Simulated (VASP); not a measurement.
# B5H9 (I4mm) in VASP: settings compared, part 2 of 2

VASP 6.6.1. The steps go on from the part before.

### Step 3. Electric field gradients, PBEsol

File INCAR:

```
SYSTEM = B5H9
PREC = Accurate ; ENCUT = 520
EDIFF = 1E-8 ; ISMEAR = -1
SIGMA = 0.05 ; LREAL = .FALSE.
LASPH = .TRUE. ; NELM = 100
ALGO = Fast ; ISIF = 2
LWAVE = .FALSE. ; LCHARG = .FALSE.
GGA = PS ; LEFG = .TRUE.
NBANDS = 25
```

File KPOINTS:

```
regular mesh
0
G
  7 7 7
  0 0 0
```

File POSCAR:

```
B5H9
1.0
   -3.6229682900      3.6229682900      2.6550364400
    3.6229682900     -3.6229682900      2.6550364400
    3.6229682900      3.6229682900     -2.6550364400
B H
5 9
Direct
    0.2303706200      0.2303706200      0.0000000000
    0.1933508700      0.0189337500      0.1744171200
    0.8445166300      0.0189337500      0.8255828800
    0.0189337500      0.1933508700      0.1744171200
    0.0189337500      0.8445166300      0.8255828800
    0.4531173700      0.4531173700      0.0000000000
    0.3811923600      0.0446660000      0.3365263600
    0.7081396400      0.0446660000      0.6634736400
    0.0446660000      0.3811923600      0.3365263600
    0.0446660000      0.7081396400      0.6634736400
    0.9812044700      0.7183520300      0.0000000000
    0.7183520300      0.9812044700      0.0000000000
    0.7183520300      0.7183520300      0.7371475600
    0.9812044700      0.9812044700      0.2628524400
```

Potentials or basis: VASP PAW PBE potentials, release 64 (B, H).

Launch:

```console
> cat potpaw_PBE.64/B/POTCAR potpaw_PBE.64/H/POTCAR > POTCAR
> mpirun -np 1 vasp_std > vasp.out
```

OUTCAR:

```text
SYSTEM = B5H9
   PREC = Accurate
   ENCUT = 520
   EDIFF = 1E-8
   ISMEAR = -1
   LREAL = .FALSE.
   LASPH = .TRUE.
   NELM = 100
   ISIF = 2
   GGA = PS

 ion  position               nearest neighbor table
   1  0.230  0.230  0.000-   6 1.18   5 1.69   3 1.69   2 1.69   4 1.69
   2  0.193  0.019  0.174-   7 1.18  11 1.35  14 1.35   1 1.69   5 1.79   4 1.79
   3  0.845  0.019  0.826-   8 1.18  12 1.35  13 1.35   1 1.69   5 1.79   4 1.79
   4  0.019  0.193  0.174-   9 1.18  12 1.35  14 1.35   1 1.69   3 1.79   2 1.79
   5  0.019  0.845  0.826-  10 1.18  11 1.35  13 1.35   1 1.69   3 1.79   2 1.79
   6  0.453  0.453  0.000-   1 1.18
   7  0.381  0.045  0.337-   2 1.18
   8  0.708  0.045  0.663-   3 1.18
   9  0.045  0.381  0.337-   4 1.18
  10  0.045  0.708  0.663-   5 1.18
  11  0.981  0.718  0.000-   2 1.35   5 1.35
  12  0.718  0.981  0.000-   3 1.35   4 1.35
  13  0.718  0.718  0.737-   3 1.35   5 1.35
  14  0.981  0.981  0.263-   2 1.35   4 1.35

  LATTYP: Found a body centered tetragonal cell.
 ALAT       =     7.2459365800
 C/A-ratio  =     0.7328345786

  Lattice vectors:

 A1 = (  -3.6229682900,   3.6229682900,   2.6550364400)
 A2 = (   3.6229682900,  -3.6229682900,   2.6550364400)
 A3 = (   3.6229682900,   3.6229682900,  -2.6550364400)
[... 914 lines left out ...]
   7      -9.915    20.457   -10.542    -0.000     0.000     3.757
   8      -9.914    20.457   -10.543    -0.000    -0.000    -3.758
   9      20.457    -9.915   -10.542    -0.000     3.757     0.000
  10      20.457    -9.914   -10.543    -0.000    -3.758    -0.000
  11      -0.869    -0.869     1.738     5.626     4.450    -4.452
  12      -0.869    -0.869     1.738     5.626    -4.452     4.450
  13      -0.869    -0.869     1.737    -5.627     4.451     4.451
  14      -0.869    -0.869     1.738    -5.627    -4.452    -4.452
---------------------------------------------------------------------

 Electric field gradients after diagonalization (V/A^2)
 (convention: |V_zz| > |V_xx| > |V_yy|)
----------------------------------------------------------------------
 ion       V_xx      V_yy      V_zz     asymmetry (V_yy - V_xx)/ V_zz
----------------------------------------------------------------------
   1       4.239     4.239    -8.477       0.000
   2      15.754     6.353   -22.107       0.425
   3      15.754     6.353   -22.107       0.425
   4      15.754     6.353   -22.107       0.425
   5      15.754     6.353   -22.107       0.425
   6     -10.932   -10.931    21.863       0.000
   7     -10.991    -9.915    20.906       0.051
   8     -10.992    -9.914    20.906       0.052
   9     -10.991    -9.915    20.906       0.051
  10     -10.992    -9.914    20.906       0.052
  11       5.143     4.757    -9.900       0.039
  12       5.143     4.757    -9.900       0.039
  13       5.141     4.759    -9.900       0.039
  14       5.143     4.758    -9.902       0.039
----------------------------------------------------------------------

           NMR quadrupolar parameters

 Cq : quadrupolar parameter    Cq=e*Q*V_zz/h
 eta: asymmetry parameters     (V_yy - V_xx)/ V_zz
 Q  : nuclear electric quadrupole moment in mb (millibarn)
----------------------------------------------------------------------
 ion       Cq(MHz)       eta       Q (mb)
----------------------------------------------------------------------
   1      -0.020       0.000       1.000
   2      -0.053       0.425       1.000
   3      -0.053       0.425       1.000
   4      -0.053       0.425       1.000
   5      -0.053       0.425       1.000
   6       0.053       0.000       1.000
   7       0.051       0.051       1.000
   8       0.051       0.052       1.000
   9       0.051       0.051       1.000
  10       0.051       0.052       1.000
  11      -0.024       0.039       1.000
  12      -0.024       0.039       1.000
  13      -0.024       0.039       1.000
  14      -0.024       0.039       1.000
----------------------------------------------------------------------
```

Run time: 2.5 min. Hardware: 1 thread of Intel Xeon 6975P-C (Granite Rapids), shared host; peak memory 0.36 GiB.

Results:

| Item | Value |
| --- | --- |
| Free energy | -65.1392 eV |
| Pressure | 0.8 GPa |
| Largest force | 0.431 eV/Å |
| Band gap on the k mesh | 5.65 eV, indirect (least direct gap 5.84 eV) |

Forces on the atoms (eV/Å):
```
B    0.000  0.000 -0.152
B    0.000 -0.421  0.090
B    0.000  0.421  0.090
B   -0.421  0.000  0.090
B    0.421  0.000  0.090
H    0.000  0.000  0.298
H    0.000  0.301  0.023
H    0.000 -0.301  0.023
H    0.301  0.000  0.023
H   -0.301  0.000  0.023
H   -0.050  0.050 -0.150
H    0.050 -0.050 -0.150
H   -0.050 -0.050 -0.150
H    0.050  0.050 -0.150
```

Stress tensor (GPa, compression positive):
```
0.62 0.00 0.00
0.00 0.62 0.00
0.00 0.00 1.08
```

Levels at points of the mesh, in eV from the valence-band top:
```csv
k point,band 8,band 9,band 10,band 11,band 12,band 13,band 14,band 15,band 16,band 17
"(0.00, 0.00, 0.00)",-1.71,-1.39,-1.39,-0.19,-0.19,5.65,6.70,6.70,6.96,8.51
```

Electric field gradients, principal values (V/Å²):
```tsv
atom	Vxx	Vyy	Vzz
1 B	4.239	4.239	-8.477
2 B	6.353	15.754	-22.107
3 B	6.353	15.754	-22.107
4 B	6.353	15.754	-22.107
5 B	6.353	15.754	-22.107
6 H	-10.931	-10.932	21.863
7 H	-9.915	-10.991	20.906
8 H	-9.914	-10.992	20.906
9 H	-9.915	-10.991	20.906
10 H	-9.914	-10.992	20.906
11 H	4.757	5.143	-9.900
12 H	4.757	5.143	-9.900
13 H	4.759	5.141	-9.900
14 H	4.758	5.143	-9.902
```

Caveat: the PAW data sets were made with another functional, which shifts forces and pressure a little; an odd mesh through Γ misses points on the zone boundary, where band edges often lie.

### Step 4. Electric field gradients, r2SCAN

POSCAR is that of step 3.

File INCAR.step1:

```
PREC = Accurate ; ENCUT = 520
ISMEAR = -1 ; SIGMA = 0.05
LREAL = False ; LASPH = True
NELM = 100 ; NBANDS = 25
GGA = PE ; ALGO = Normal
EDIFF = 1E-4 ; LWAVE = True
LCHARG = False
```

File INCAR.step2:

```
PREC = Accurate ; ENCUT = 520
EDIFF = 1E-8 ; ISMEAR = -1
SIGMA = 0.05 ; LREAL = False
LASPH = True ; NELM = 100
ALGO = Normal ; ISIF = 2
LWAVE = False ; LCHARG = False
METAGGA = R2SCAN ; LMIXTAU = True
LEFG = True ; NBANDS = 25
ISTART = 1
```

File KPOINTS:

```
regular mesh
0
Gamma
  7 7 7
```

Potentials or basis: VASP PAW PBE potentials, release 64 (B, H).

Launch:

```console
> cat potpaw_PBE.64/B/POTCAR potpaw_PBE.64/H/POTCAR > POTCAR
> cp INCAR.step1 INCAR
> mpirun -np 1 vasp_std > vasp.out
> cp INCAR.step2 INCAR
> mpirun -np 1 vasp_std > vasp.out
```

OUTCAR:

```text
PREC = Accurate
   ENCUT = 520
   EDIFF = 1E-8
   ISMEAR = -1
   LREAL = False
   LASPH = True
   NELM = 100
   ISIF = 2
   METAGGA = R2SCAN
   ISTART = 1

 ion  position               nearest neighbor table
   1  0.230  0.230  0.000-   6 1.18   5 1.69   3 1.69   2 1.69   4 1.69
   2  0.193  0.019  0.174-   7 1.18  11 1.35  14 1.35   1 1.69   5 1.79   4 1.79
   3  0.845  0.019  0.826-   8 1.18  12 1.35  13 1.35   1 1.69   5 1.79   4 1.79
   4  0.019  0.193  0.174-   9 1.18  12 1.35  14 1.35   1 1.69   3 1.79   2 1.79
   5  0.019  0.845  0.826-  10 1.18  11 1.35  13 1.35   1 1.69   3 1.79   2 1.79
   6  0.453  0.453  0.000-   1 1.18
   7  0.381  0.045  0.337-   2 1.18
   8  0.708  0.045  0.663-   3 1.18
   9  0.045  0.381  0.337-   4 1.18
  10  0.045  0.708  0.663-   5 1.18
  11  0.981  0.718  0.000-   2 1.35   5 1.35
  12  0.718  0.981  0.000-   3 1.35   4 1.35
  13  0.718  0.718  0.737-   3 1.35   5 1.35
  14  0.981  0.981  0.263-   2 1.35   4 1.35

  LATTYP: Found a body centered tetragonal cell.
 ALAT       =     7.2459365800
 C/A-ratio  =     0.7328345786

  Lattice vectors:

 A1 = (  -3.6229682900,   3.6229682900,   2.6550364400)
 A2 = (   3.6229682900,  -3.6229682900,   2.6550364400)
 A3 = (   3.6229682900,   3.6229682900,  -2.6550364400)

Analysis of symmetry for initial positions (statically):
=====================================================================
 Subroutine PRICEL returns:
 Original cell was already a primitive cell.

 Routine SETGRP: Setting up the symmetry group for a
 body centered tetragonal supercell.

 Subroutine GETGRP returns: Found  8 space group operations
 (whereof  8 operations were pure point group operations)
 out of a pool of 16 trial point group operations.

The static configuration has the point symmetry C_4v.

Analysis of symmetry for dynamics (positions and initial velocities):
=====================================================================
 Subroutine PRICEL returns:
 Original cell was already a primitive cell.

 Routine SETGRP: Setting up the symmetry group for a
 body centered tetragonal supercell.

 Subroutine GETGRP returns: Found  8 space group operations
 (whereof  8 operations were pure point group operations)
 out of a pool of 16 trial point group operations.

The dynamic configuration has the point symmetry C_4v.

 Subroutine INISYM returns: Found  8 space group operations
 (whereof  8 operations are pure point group operations),
 and found     1 'primitive' translations

----------------------------------------------------------------------------------------

                                     Primitive cell

  volume of cell :     139.3990

  direct lattice vectors                    reciprocal lattice vectors
[... 174 lines left out ...]
      6      -7.3947      2.00000
[... 637 lines left out ...]
     23       7.5854      0.00000
     24       8.6607      0.00000

 [... further k-points ...]

 [bands above 24 left out]

------------------------ aborting loop because EDIFF is reached ----------------------------------------

  FORCE on cell =-STRESS in cart. coord.  units (eV):
  Direction    XX          YY          ZZ          XY          YZ          ZX
  --------------------------------------------------------------------------------------
  -------------------------------------------------------------------------------------
  Total       -0.0778303     -0.0778303     -0.1053964      0.0000000      0.0000000      0.0000000
  in kB       -0.8945399     -0.8945399     -1.2113699      0.0000000      0.0000000      0.0000000
  external PRESSURE =      -1.0001499 kB  Pullay stress =       0.0000000 kB

 VOLUME and BASIS-vectors are now :
 -----------------------------------------------------------------------------
  energy-cutoff  :      520.00
  volume of cell :      139.40
      direct lattice vectors                 reciprocal lattice vectors
    -3.622968290  3.622968290  2.655036440     0.000000000  0.138008384  0.188321332
     3.622968290 -3.622968290  2.655036440     0.138008384  0.000000000  0.188321332
     3.622968290  3.622968290 -2.655036440     0.138008384  0.138008384  0.000000000

 POSITION                                       TOTAL-FORCE (eV/Angst)
 -----------------------------------------------------------------------------------
      0.00000      0.00000      1.22328         0.000000     -0.000000     -0.010449
      0.00000      1.26382      0.10054         0.000000     -0.002436      0.008249
      0.00000      5.98212      0.10054         0.000000      0.002436      0.008249
      1.26382      0.00000      0.10054        -0.002436     -0.000000      0.008249
      5.98212      0.00000      0.10054         0.002436     -0.000000      0.008249
      0.00000      0.00000      2.40609         0.000000     -0.000000     -0.000855
      0.00000      2.43845      0.23718         0.000000      0.009851     -0.004775
      0.00000      4.80749      0.23718        -0.000000     -0.009851     -0.004775
      2.43845      0.00000      0.23718         0.009851     -0.000000     -0.004775
      4.80749      0.00000      0.23718        -0.009851     -0.000000     -0.004775
     -0.95231      0.95231      4.51238        -0.004481      0.004481     -0.000648
      0.95231     -0.95231      4.51238         0.004481     -0.004481     -0.000648
      2.67066      2.67066      1.85735        -0.004481     -0.004481     -0.000648
      0.95231      0.95231      4.51238         0.004481      0.004481     -0.000648
 -----------------------------------------------------------------------------------
    total drift:                                0.000000      0.000000     -0.000018

  FREE ENERGIE OF THE ION-ELECTRON SYSTEM (eV)
  ---------------------------------------------------
  free  energy   TOTEN  =       -68.5540695165 eV

  energy  without entropy=      -68.5540695164  energy(sigma->0) =      -68.55406952

 Electric field gradients (V/A^2)
---------------------------------------------------------------------
 ion       V_xx      V_yy      V_zz      V_xy      V_xz      V_yz
---------------------------------------------------------------------
   1       4.201     4.201    -8.402     0.000     0.000     0.000
   2      16.609   -21.214     4.604     0.000     0.000     7.510
   3      16.609   -21.214     4.604     0.000     0.000    -7.510
   4     -21.214    16.609     4.604     0.000     7.510     0.000
   5     -21.214    16.609     4.604     0.000    -7.510     0.000
   6     -10.846   -10.846    21.692    -0.001     0.000     0.000
   7      -9.730    20.174   -10.443    -0.000     0.000     3.710
   8      -9.730    20.174   -10.444    -0.000    -0.000    -3.711
   9      20.174    -9.730   -10.443    -0.000     3.710     0.000
  10      20.174    -9.730   -10.444    -0.000    -3.711    -0.000
  11      -0.760    -0.760     1.520     5.704     4.320    -4.322
  12      -0.760    -0.760     1.520     5.704    -4.322     4.320
  13      -0.760    -0.760     1.520    -5.706     4.320     4.320
  14      -0.760    -0.760     1.520    -5.705    -4.322    -4.322
---------------------------------------------------------------------

 Electric field gradients after diagonalization (V/A^2)
 (convention: |V_zz| > |V_xx| > |V_yy|)
----------------------------------------------------------------------
 ion       V_xx      V_yy      V_zz     asymmetry (V_yy - V_xx)/ V_zz
----------------------------------------------------------------------
   1       4.201     4.201    -8.402       0.000
   2      16.609     6.630   -23.239       0.429
   3      16.609     6.630   -23.239       0.429
   4      16.609     6.630   -23.239       0.429
   5      16.609     6.630   -23.239       0.429
   6     -10.847   -10.846    21.692       0.000
   7     -10.887    -9.730    20.617       0.056
   8     -10.887    -9.730    20.617       0.056
   9     -10.887    -9.730    20.617       0.056
  10     -10.887    -9.730    20.617       0.056
  11       4.944     4.828    -9.771       0.012
  12       4.944     4.828    -9.771       0.012
  13       4.946     4.826    -9.772       0.012
  14       4.945     4.828    -9.773       0.012
----------------------------------------------------------------------

           NMR quadrupolar parameters

 Cq : quadrupolar parameter    Cq=e*Q*V_zz/h
 eta: asymmetry parameters     (V_yy - V_xx)/ V_zz
 Q  : nuclear electric quadrupole moment in mb (millibarn)
----------------------------------------------------------------------
 ion       Cq(MHz)       eta       Q (mb)
----------------------------------------------------------------------
   1      -0.020       0.000       1.000
   2      -0.056       0.429       1.000
   3      -0.056       0.429       1.000
   4      -0.056       0.429       1.000
   5      -0.056       0.429       1.000
   6       0.052       0.000       1.000
   7       0.050       0.056       1.000
   8       0.050       0.056       1.000
   9       0.050       0.056       1.000
  10       0.050       0.056       1.000
  11      -0.024       0.012       1.000
  12      -0.024       0.012       1.000
  13      -0.024       0.012       1.000
  14      -0.024       0.012       1.000
----------------------------------------------------------------------
```

Wall time 8.2 min (1 thread of Intel Xeon 6975P-C (Granite Rapids), shared host); peak memory 0.4 GiB.

What came out:

| Property | Result |
| --- | --- |
| Free energy | -68.5541 eV |
| Pressure | -0.1 GPa |
| Largest force | 0.011 eV/Å |
| Band gap on the k mesh | 6.13 eV, indirect (least direct gap 6.32 eV) |

Forces in eV/Å, atoms in the order of the input:
```
B    0.000  0.000 -0.010
B    0.000 -0.002  0.008
B    0.000  0.002  0.008
B   -0.002  0.000  0.008
B    0.002  0.000  0.008
H    0.000  0.000 -0.001
H    0.000  0.010 -0.005
H    0.000 -0.010 -0.005
H    0.010  0.000 -0.005
H   -0.010  0.000 -0.005
H   -0.004  0.004 -0.001
H    0.004 -0.004 -0.001
H   -0.004 -0.004 -0.001
H    0.004  0.004 -0.001
```

Electric field gradients, principal values (V/Å²):
```tsv
atom	Vxx	Vyy	Vzz
1 B	4.201	4.201	-8.402
2 B	6.630	16.609	-23.239
3 B	6.630	16.609	-23.239
4 B	6.630	16.609	-23.239
5 B	6.630	16.609	-23.239
6 H	-10.846	-10.847	21.692
7 H	-9.730	-10.887	20.617
8 H	-9.730	-10.887	20.617
9 H	-9.730	-10.887	20.617
10 H	-9.730	-10.887	20.617
11 H	4.828	4.944	-9.771
12 H	4.828	4.944	-9.771
13 H	4.826	4.946	-9.772
14 H	4.828	4.945	-9.773
```

Caveat: the PAW data sets were made with another functional, which shifts forces and pressure a little; an odd mesh through Γ misses points on the zone boundary, where band edges often lie.

### Step 5. Overview

| level | gap on the mesh (eV) | pressure (GPa) | largest force (eV/Å) |
| --- | --- | --- | --- |
| PBE | 5.72 | 1.0 | 0.17 |
| PBEsol | 5.65 | 0.8 | 0.43 |
| r2SCAN | 6.13 | -0.1 | 0.01 |

Alike in all rows: task electric field gradients; potentials or basis VASP PAW PBE potentials, release 64 (B, H); no spin polarisation; cell as given; k mesh 7 × 7 × 7; cutoff (eV) 520; smearing fermi-dirac 0.05 eV.

On the cell as given the gap runs from 5.65 eV (PBEsol) to 6.13 eV (r2SCAN). The pressure there spans -0.1 GPa (r2SCAN) to 1.0 GPa (PBE); a positive pressure means that this level wants a larger cell, a negative one a smaller.

Caveats: an odd mesh through Γ misses points on the zone boundary, where band edges often lie; the PAW data sets were made with another functional, which shifts forces and pressure a little (some runs).

Absolute energies hang on the potentials; compare differences alone.
